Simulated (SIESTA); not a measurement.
**ZnSnO3 in SIESTA: the effect of functional**

The system is ZnSnO3.

```
Sn Zn O
1.0
     2.67545    1.54467    4.74148
    -2.67545    1.54467    4.74148
     0.00000   -3.08934    4.74148
Sn Zn O
2 2 6
Direct
  0.50184 0.50184 0.50184
  0.00184 0.00184 0.00184
  0.78407 0.78407 0.78407
  0.28407 0.28407 0.28407
  0.39277 0.10711 0.71281
  0.71281 0.39277 0.10711
  0.10711 0.71281 0.39277
  0.21281 0.60711 0.89277
  0.60711 0.89277 0.21281
  0.89277 0.21281 0.60711
```

The cell comes from a database or a generator and needn't be the stable form of this composition.

Alike in all runs:

* Program: SIESTA 5.4.2
* Task: band structure
* Basis: DZP (energy shift 0.003 Ry; two zetas on semicore shells)
* Grid cutoff: 800 Ry
* Energy shift: 0.003 Ry
* k mesh: 6 × 6 × 6
* Occupations: fermi-dirac, width 0.05 eV
* Spin: no spin polarisation

```csv
functional,potentials or basis,gap on the mesh (eV),pressure (GPa),largest force (eV/Å)
PBE,PseudoDojo 0.4 standard (PBE files),1.08,3.0,0.27
LDA,PseudoDojo 0.4 standard (LDA files),1.02,-9.2,0.28
PBEsol,PseudoDojo 0.4 standard (PBEsol files),?,?,?
```

Problem. What does the run with functional PBEsol give?

Solution. gap on the mesh 1.01 eV; pressure -3.4 GPa; largest force 0.28 eV/Å.

Caveats: short orbitals over semicore shells can move pressures by several GPa; the valence orbitals were made in a potential fitted to the semicore shell under them, which widens gaps by tenths of an eV or more; spin-orbit coupling is left out, which moves the levels of the heavy elements; the basis of atomic orbitals isn't converged, which shifts pressures, moduli and gaps.

Wall times with 10 atoms in the input: PBEsol band structure, 12 min; LDA band structure, 13 min; PBE band structure, 14 min. They ran on one thread of Intel Xeon at 2.5 GHz (Skylake/Cascade Lake). Launch command: `siesta ZnSnO3.fdf > ZnSnO3.out 2>&1`. Each time covers all that its run computed. The hosts were shared with other jobs.
